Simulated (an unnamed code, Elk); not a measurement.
**KCl: how strain makes field gradients**

```xyz
2
Lattice="3.6340 0.0000 0.0000 0.0000 3.6340 0.0000 0.0000 0.0000 3.6340" Properties=species:S:1:pos:R:3 pbc="T T T"
K     0.0000    0.0000    0.0000
Cl    1.8170    1.8170    1.8170
```

Atoms are numbered in the order listed.

The cell is COD entry 1000050, as deposited and not checked against the literature; nothing was relaxed.

The calculation used Elk 11.2.3 with local patches, DFT, PBE, all-electron APW+lo, Dirac cores, scalar-relativistic bands.

Sampling and basis: a Γ-centred 7×7×7 k mesh, Fermi–Dirac smearing of 0.0136 eV, R·Kmax = 8 on the mean sphere radius, lmax = 10, no spin polarisation; local orbitals for empty d or f shells were added to the species files; the unnamed code's LAPW agrees with Elk's plain run of this crystal within 0.15 eV in the gap (where the two part, Elk's levels and gaps are left out).

The strain is applied along the Cartesian axes of the cell as listed (γ is the engineering shear, twice εxy = εyz = εzx). Fractional coordinates are held (clamped ions).

The columns are Cartesian components of the electric field gradient at the nuclei, in 10²¹ V/m².

Only quantities that a quadratic follows smoothly over the whole series are listed; rougher ones are left out.

| γ | Vxy at K1 | Vxy at Cl2 |
| --- | --- | --- |
| -0.0300 | -0.37 | -0.16 |
| -0.0200 | -0.24 | -0.10 |
| 0.0000 | 0.00 | 0.00 |
| 0.0200 | 0.21 | 0.06 |
| 0.0300 | 0.31 | 0.08 |

Q: Fit the series and give the gradient–strain slopes.

A: Least-squares fits y = p0 + p1 x + p2 x² to the rows give Vxy at K1: p1 = 11.3, p2 = -33; Vxy at Cl2: p1 = 4, p2 = -44. The slopes p1 are in 10²¹ V/m² per unit strain, for clamped ions.

Q: One run, at γ = -0.0100, is withheld. Predict its row.

A: The fits give -0.12, -0.05; the run gave -0.12, -0.04.

Wall times with 2 atoms in the input: unnamed code, 4.8 s, on one thread of Arm Neoverse N1 or Intel Xeon 6975P-C (Granite Rapids), where recorded. Each time covers all that its run computed. Some hosts were shared with other jobs. The unnamed code was a development build.
